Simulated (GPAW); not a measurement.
The system is Li2S.

```
S Li
1.0
     0.00000    2.84450    2.84450
     2.84450    0.00000    2.84450
     2.84450    2.84450    0.00000
S Li
1 2
Direct
  0.00000 0.00000 0.00000
  0.75000 0.75000 0.75000
  0.25000 0.25000 0.25000
```

| Quantity | Value |
| --- | --- |
| Program | GPAW 26.7.0 |
| Task | relaxation of cell and atoms |
| Functional | revPBE |
| Dispersion | D3(BJ) |
| Potentials or basis | the program's PAW data sets (release 1.2.1) made for this functional |
| Cutoff | 800 eV |
| Basis | pw |
| k mesh | 8 × 8 × 8 |
| Occupations | fermi-dirac, width 0.05 eV |
| Spin | no spin polarisation |

At the start: pressure -3.4 GPa; volume 15.34 Å³/atom.

How do energy, volume and symmetry change on relaxing?

Over 4 steps the energy falls by 13.2 meV/atom and the volume is 14.17 Å³/atom (-7.7 %); space group Fm-3m (No. 225, to 0.05 Å).

Step by step:
| step | energy change (eV) | largest force (eV/Å) | pressure (GPa) | volume (Å³) |
| --- | --- | --- | --- | --- |
| 1 | 0.0000 | 0.0000 | -3.40 | 46.03 |
| 2 | -0.0044 | 0.0000 | -3.23 | 45.82 |
| 3 | -0.0393 | 0.0000 | 0.32 | 42.22 |
| 4 | -0.0396 | 0.0000 | -0.02 | 42.51 |

Final structure:
```xyz
3
Lattice="0.0000 2.7700 2.7700 2.7700 0.0000 2.7700 2.7700 2.7700 0.0000" Properties=species:S:1:pos:R:3 pbc="T T T"
S     0.0000    0.0000    0.0000
Li    4.1550    4.1550    4.1550
Li    1.3850    1.3850    1.3850
```

Caveat: the real-space grid changes only in steps as the cell moves.

The revPBE+D3(BJ) cell relaxation behind this (3 atoms in its input) took 59 s on one thread of Arm Neoverse V1. The host was shared with other jobs, which can slow a run.
